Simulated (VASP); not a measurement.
Crystal: CaS (Oldhamite).

```
Ca S
1.0
     0.00000    2.84300    2.84300
     2.84300    0.00000    2.84300
     2.84300    2.84300    0.00000
Ca S
1 1
Cartesian
  0.0000 0.0000 0.0000
  2.8430 2.8430 2.8430
```

Base run:

| Property | Result |
| --- | --- |
| Program | VASP 6.6.1 |
| Functional | LDA |
| Potentials or basis | VASP PAW LDA potentials, release 64 (Ca_sv, S) |
| Cutoff | 520 eV |
| k mesh | 8 × 8 × 8 |
| Occupations | gaussian, width 0.02 eV |
| Spin | no spin polarisation |

Its results: band gap on the k mesh 2.13 eV, indirect (least direct gap 2.95 eV).

**Question.** The run is repeated on the same cell with these changes: functional from LDA to PBEsol; potentials or basis from VASP PAW LDA potentials, release 64 (Ca_sv, S) to VASP PAW PBE potentials, release 64 (Ca_sv, S). What comes out?

**Answer.** Band gap on the k mesh 2.22 eV, indirect (least direct gap 3.05 eV).

Wall times with 2 atoms in the input: LDA band structure, 26 s; PBEsol band structure, 27 s. They ran on one MPI rank of Intel Xeon 6975P-C (Granite Rapids). The times give a sense of scale, and aren't a controlled comparison. The hosts were shared with other jobs.
